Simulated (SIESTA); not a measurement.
**VClO under changes of volume**

One of the cells (16.116 Å³/atom); the others are scaled copies at fixed shape and fractional positions:

```
CELL_PARAMETERS angstrom
3.27785 0.00000 0.00000
0.00000 3.75463 0.00000
0.00000 0.00000 7.85691
ATOMIC_POSITIONS crystal
V 0.50000 0.00000 0.88520
V 0.00000 0.50000 0.11480
Cl 0.00000 0.00000 0.67210
Cl 0.50000 0.50000 0.32790
O 0.00000 0.00000 0.04580
O 0.50000 0.50000 0.95420
```

* Program: SIESTA 5.4.2
* Functional: PBEsol
* Potentials or basis: PseudoDojo 0.4 standard (PBEsol files)
* Basis: DZP (energy shift 0.003 Ry; two zetas on semicore shells)
* Grid cutoff: 800 Ry
* Energy shift: 0.003 Ry
* k mesh: 8 × 7 × 4
* Occupations: fermi-dirac, width 0.05 eV
* Spin: collinear spin, ferromagnetic start
* Starting moments: [2.0, 2.0, 0.0, 0.0, 0.0, 0.0] μB

```csv
volume (Å³/atom),energy over the lowest point (meV/atom),pressure (GPa),largest force (eV/Å)
15.458,15.27,6.7,0.550
15.787,?,?,?
16.116,0.00,1.0,0.151
16.774,5.51,-3.5,0.280
17.103,14.74,-5.4,0.422
```

Problem. What does the run at 15.787 Å³/atom give?

Solution. Energy over the lowest point 4.73 meV/atom; pressure 3.7 GPa; largest force 0.323 eV/Å.

Worked out: A Birch-Murnaghan fit of order 2 (a polynomial in V^(-2/3)) to the other rows has its minimum at 16.25 Å³/atom with B0 = V·E''(V) = 119 GPa at fixed shape and positions, which overstates the stiffness. It gives 4.78 meV/atom at 15.787 Å³/atom, against the run's 4.73, and -dE/dV = 3.7 GPa, against 3.7.

Energies are extrapolated to zero smearing.

Caveats: the basis of atomic orbitals isn't converged, which shifts pressures, moduli and gaps.

Time and hardware: 5 timed runs behind this (PBEsol single point; inputs of 6 atoms) took 7.7 to 9.9 min of wall time each (median 8.1 min), on one thread of Intel Xeon at 2.5 GHz (Skylake/Cascade Lake). Launch command of the longest: `siesta < VClO.fdf > VClO.out 2>&1`. The hosts were shared with other jobs.
